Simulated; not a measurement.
NbAs: the effect of functional

The system is NbAs.

```
Nb As
1.0
    -1.73728    1.73728    5.87868
     1.73728   -1.73728    5.87868
     1.73728    1.73728   -5.87868
Nb As
2 2
Direct
  0.50000 0.00000 0.50000
  0.75000 0.75000 0.00000
  0.91600 0.41600 0.50000
  0.16600 0.16600 0.00000
```

The cell isn't the ideal one: volume scaled by 1.02.

Alike in all runs:

| Property | Result |
| --- | --- |
| Program | unnamed code |
| Task | single point |
| Potentials or basis | all-electron LAPW, scalar-relativistic |
| Basis error allowed | 0.002 eV/atom |
| k mesh | 11 × 11 × 11 |
| Occupations | fermi-dirac, width 0.05 eV |
| Spin | no spin polarisation |

```tsv
functional	cutoff	pressure (GPa)	largest force (eV/Å)
LDA	242 eV (chosen from the basis error)	?	?
PBEsol	243 eV (chosen from the basis error)	-5.5	0.26
r2SCAN	243 eV (chosen from the basis error)	-1.5	0.26
```

Question: What does the run with functional LDA give?

Answer: Pressure -8.6 GPa; largest force 0.25 eV/Å.

Wall times with 4 atoms in the input: LDA single point, 2.1 min; PBEsol single point, 2.1 min; r2SCAN single point, 2.5 min. They ran on 2 threads of AMD EPYC 7R43 (Zen 3). Each time covers all that its run computed. The hosts were shared with other jobs. The program was a development build.
